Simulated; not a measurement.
**MnS (P6_3mc): from the first guess to the electronic structure**

Aim: bring MnS (P6_3mc) to zero pressure, then compute its bands, density of states and charges.

The COD entry's cell or inner coordinates are ideal or old and differ from later refinements, so a difference from it is no clean test against experiment.

Method: DFT PBE, scalar-relativistic, plane waves, PAW.

Spin polarisation is switched off on purpose; where the compound carries moments, volume, stiffness and gap are then not the real material's.

## 1. The system as given

Symmetry: P6_3mc, No. 186, hexagonal system. Conventional cell: a = 3.976 Å, b = 3.976 Å, c = 6.432 Å, α = 90.00°, β = 90.00°, γ = 120.00°. Mn (site symmetry 3m) has 4 S at 2.41 to 2.48 Å as nearest neighbours. Around S (site symmetry 3m) lie 4 Mn at 2.41 to 2.48 Å.

Coordinates:

```cif
data_structure
_symmetry_space_group_name_H-M 'P6_3mc'
_symmetry_Int_Tables_number 186
_cell_length_a 3.9760
_cell_length_b 3.9760
_cell_length_c 6.4320
_cell_angle_alpha 90.000
_cell_angle_beta 90.000
_cell_angle_gamma 120.000
_cell_volume 88.06
loop_
_atom_site_label
_atom_site_type_symbol
_atom_site_symmetry_multiplicity
_atom_site_Wyckoff_symbol
_atom_site_fract_x
_atom_site_fract_y
_atom_site_fract_z
_atom_site_occupancy
Mn1 Mn 2 b 0.33333 0.66667 0.00000 1
S1 S 2 b 0.33333 0.66667 0.38500 1
```

## 2. Full relaxation

Contents of input.yaml:

```yaml
crystal:
  lattice:
    - [3.976, 0.0, 0.0]
    - [-1.988, 3.4433170054, 0.0]
    - [0.0, 0.0, 6.432]
  atoms:
    - { symbol: Mn, position: [0.3333333333, 0.6666666667, 0.0] }
    - { symbol: Mn, position: [0.6666666667, 0.3333333333, 0.5] }
    - { symbol: S, position: [0.3333333333, 0.6666666667, 0.385] }
    - { symbol: S, position: [0.6666666667, 0.3333333333, 0.885] }
basis:
  ecutwfc: 420
  ecutrho_ratio: 4
kpoints:
  mp_grid: { grid: [10, 10, 6] }
hamiltonian:
  xc: pbe
scf:
  occupations: { method: gaussian, width: 0.05 }
output:
  forces: true
  stress: true
  eigenvalues: true
relax:
  f_tol: 0.01
  max_steps: 60
  cell: { stress_tol: 0.04 }
```

Command:

```
> dft run input.yaml --threads 1 --pin off --max-ram 2560MiB --backend cpu --events-out ev --progress --plain --runs-dir out
```

After this run come: Full relaxation once more, on the mesh of the new cell; Bands and density of states at the final cell.

What does the calculation give? Wanted: space group; conventional cell; volume; pressure; gap; states at the Fermi level; Bader charges.

**Answer**, as computed:

| quantity | value |
| --- | --- |
| space group | P6_3mc (No. 186) |
| conventional cell | a = 3.452 Å, b = 3.452 Å, c = 6.013 Å, α = 90.00°, β = 90.00°, γ = 120.00° |
| volume | 15.508 Å³/atom |
| pressure | 0.00 GPa |
| gap | none (metal) |
| states at the Fermi level | about 5.8 (mean within 0.5 eV; 7.5 at the level itself) per eV per cell |
| Bader charges | Mn +0.84; S -0.84 e |

From the first run shown, the volume went from 22.01 to 15.51 Å³/atom (-29.6 %) in 2 runs, where the pressure is zero within 0.01 GPa. Bands cross the Fermi level, so it is a metal at this level; the largest share of the states at the Fermi level is Mn 3d (92 % of the projected weight). The Bader partition leaves Mn most positive, at +0.84 e. Against the measured lattice constant a of MnS, 3.976 Å (a printed reference work, textbook), the calculated 3.452 Å is off by -13.2 %. So large a difference can come from the functional (as between layers that it hardly binds), but also from another choice of axes, another phase or a misread value. The calculation is for 0 K without zero-point motion. Spin polarisation wasn't allowed in this run.

**Sources of the measured values.**

From a printed reference work, textbook, for a bulk crystal of MnS: lattice constant a 3.976 Å.

Time and hardware: 3 timed runs behind this (inputs of 4 atoms) needed 56 to 92 s of wall time each, on one thread of Arm Neoverse V2. The hosts were shared with other jobs. The program was a development build.
